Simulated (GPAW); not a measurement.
Crystal: Mg.

```
Mg
1.0
    -1.83599    1.83599    1.67940
     1.83599   -1.83599    1.67940
     1.83599    1.83599   -1.67940
Mg
1
Direct
  0.00000 0.00000 0.00000
```

This isn't the form of Mg at room conditions, which is hcp.

* Program: GPAW 26.7.0
* Task: relaxation of cell and atoms
* Functional: revPBE
* Potentials or basis: the program's PAW data sets (release 1.2.1) made for this functional
* Cutoff: 800 eV
* Basis: pw
* k mesh: 11 × 11 × 11
* Occupations: fermi-dirac, width 0.05 eV
* Spin: no spin polarisation

At the start: pressure 1.4 GPa; volume 22.64 Å³/atom.

Q: How do energy, volume and symmetry change on relaxing?

A: Over 10 steps the energy falls by 7.2 meV/atom and the volume is 23.35 Å³/atom (+3.1 %); space group Im-3m (No. 229, to 0.05 Å).

The path:
```csv
step,energy change (eV),largest force (eV/Å),pressure (GPa),volume (Å³)
1,0.0000,0.0000,1.44,22.64
2,-0.0016,0.0000,1.10,22.84
3,-0.0042,0.0000,0.01,23.53
4,-0.0042,0.0000,-0.03,23.56
5,-0.0045,0.0000,-0.24,23.68
6,-0.0048,0.0000,-0.68,23.94
7,-0.0051,0.0000,-0.50,23.81
8,-0.0062,0.0000,-0.12,23.51
9,-0.0071,0.0000,0.22,23.25
10,-0.0072,0.0000,0.07,23.35
```

Final structure:
```
Mg
1.0
    -1.80215    1.80215    1.79710
     1.80215   -1.80215    1.79710
     1.80215    1.80215   -1.79710
Mg
1
Direct
  0.00000 0.00000 0.00000
```

Caveat: the real-space grid changes only in steps as the cell moves.

The revPBE cell relaxation behind this needed 4.9 min (wall time) on one thread of Arm Neoverse V1. The host was shared, so the time is rough.
